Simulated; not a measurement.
# Na2ZnH8S2O12 — ²³Na NMR of the central transition

Cell: a refined structure from the COD, its atoms then relaxed with PBE in this cell.

```
Na Zn H S O
1.0
     5.50750    0.00000    0.00000
     0.00000    8.21270    0.00000
    -1.91186    0.00000   10.88934
Na Zn H S O
4 2 16 4 24
Direct
  0.12117 0.07608 0.36332
  0.87883 0.57608 0.13668
  0.87883 0.92392 0.63668
  0.12117 0.42392 0.86332
  0.00000 0.00000 0.00000
  0.00000 0.50000 0.50000
  0.76608 0.94589 0.18206
  0.23392 0.44589 0.31794
  0.23392 0.05411 0.81794
  0.76608 0.55411 0.68206
  0.78071 0.13821 0.15773
  0.21929 0.63821 0.34227
  0.21929 0.86179 0.84227
  0.78071 0.36179 0.65773
  0.33001 0.80046 0.13657
  0.66999 0.30046 0.36343
  0.66999 0.19954 0.86343
  0.33001 0.69954 0.63657
  0.23771 0.72272 0.00959
  0.76229 0.22272 0.49041
  0.76229 0.27728 0.99041
  0.23771 0.77728 0.50959
  0.38501 0.28877 0.13815
  0.61499 0.78877 0.36185
  0.61499 0.71123 0.86185
  0.38501 0.21123 0.63815
  0.36578 0.27640 0.27263
  0.63422 0.77640 0.22737
  0.63422 0.72360 0.72737
  0.36578 0.22360 0.77263
  0.22099 0.41879 0.07916
  0.77901 0.91879 0.42084
  0.77901 0.58121 0.92084
  0.22099 0.08121 0.57916
  0.32680 0.12852 0.07655
  0.67320 0.62852 0.42345
  0.67320 0.87148 0.92345
  0.32680 0.37148 0.57655
  0.65078 0.32705 0.13151
  0.34922 0.82705 0.36849
  0.34922 0.67295 0.86849
  0.65078 0.17295 0.63151
  0.87895 0.03572 0.16607
  0.12105 0.53572 0.33393
  0.12105 0.96428 0.83393
  0.87895 0.46428 0.66607
  0.17689 0.78221 0.07627
  0.82311 0.28221 0.42373
  0.82311 0.21779 0.92373
  0.17689 0.71779 0.57627
```

Sites (sets of like atoms) are named by element and the number of their first atom in this list.

Level of theory: DFT, PBE, plane waves and PAW, scalar-relativistic, 420 eV cutoff, Γ-centred 4×3×2 k-points, Fermi–Dirac smearing 0.02 eV.

²³Na has I = 3/2 and Q = 104.0 mb (Pyykkö 2018); at 16.4 T its Larmor frequency is ν₀ = 184.8 MHz. Only the quadrupole interaction is simulated: positions count from each site's isotropic chemical shift, and J coupling is left out, as are shift anisotropy and dipolar coupling, which fast spinning averages.

Simulated pattern of one Na site (fast magic-angle spinning, Gaussian broadening 0.04 kHz):

(offset (kHz), height): (-0.9044, 0), (-0.8810, 1), (-0.8575, 5), (-0.8341, 8), (-0.8107, 9), (-0.7873, 9), (-0.7639, 9), (-0.7404, 10), (-0.7170, 10), (-0.6936, 10), (-0.6702, 12), (-0.6468, 22), (-0.6233, 33), (-0.5999, 38), (-0.5765, 41), (-0.5531, 45), (-0.5297, 52), (-0.5062, 69), (-0.4828, 95), (-0.4594, 95), (-0.4360, 80), (-0.4126, 72), (-0.3892, 69), (-0.3657, 68), (-0.3423, 68), (-0.3189, 70), (-0.2955, 74), (-0.2721, 82), (-0.2486, 97), (-0.2252, 100), (-0.2018, 84), (-0.1784, 71), (-0.1550, 64), (-0.1315, 59), (-0.1081, 55), (-0.0847, 51), (-0.0613, 41), (-0.0379, 18), (-0.0144, 3), (0.0090, 0)

(1) Which |C_Q| and η does the pattern imply?

Results:

(1) The pattern spans 0.816 kHz before broadening and its centre of gravity is at -0.353 kHz, which fixes P_Q; the places of the horns and steps fix η. That gives P_Q = 1.61 MHz, |C_Q| = 1.57 MHz and η = 0.39. The sign of C_Q can't be read from the pattern.

The entry's hydrogen positions were far off; the other atoms hardly move on relaxation.

Cost: the run behind this (50 atoms in its input) took 11 min on one thread of Arm Neoverse V2. The command was `dft run input.yaml --threads 1 --pin off --max-ram 3072MiB --backend cpu --events-out ev --progress --plain --runs-dir out`. The host was shared, so the time is rough. The program was a development build.
